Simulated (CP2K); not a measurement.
GaAs:

```xyz
2
Lattice="3.9978 0.0000 0.0000 1.9989 3.4622 0.0000 1.9989 1.1541 3.2642" Properties=species:S:1:pos:R:3 pbc="T T T"
As    5.9967    3.4622    2.4481
Ga    0.0000    0.0000    0.0000
```

Base run:

```yaml
Program: CP2K 2026.2
Functional: PBE
Potentials_or_basis: GTH_SOC_POTENTIALS As GTH-PBE-q5, Ga GTH-PBE-q13; DZVP-MOLOPT-SR-GTH basis
Density_cutoff: 6123 eV
k_mesh: 8 × 8 × 8
Occupations: fermi-dirac, width 0.05 eV
Spin: spin-orbit coupling, no magnetisation
```

Its results: pressure 4.2 GPa.

Q: The run is repeated on the same cell with these changes: functional from PBE to r2SCAN; density cutoff from 6123 eV to 9184 eV; cutoff of the grids from 450 Ry to 675 Ry. What comes out?

A: Pressure 1.0 GPa.

Caveats: the basis of atomic orbitals isn't converged, which shifts pressures, moduli and gaps; the run breaks the cell's symmetry a little (some runs); the potentials were made for another functional, which shifts forces and pressure (some runs).

Wall times with 2 atoms in the input: PBE band structure with spin-orbit coupling, 37 s; r2SCAN band structure with spin-orbit coupling, 92 s. They ran on one thread of Arm Neoverse V1. This isn't a like-for-like benchmark. The hosts were shared with other jobs, which can slow a run.
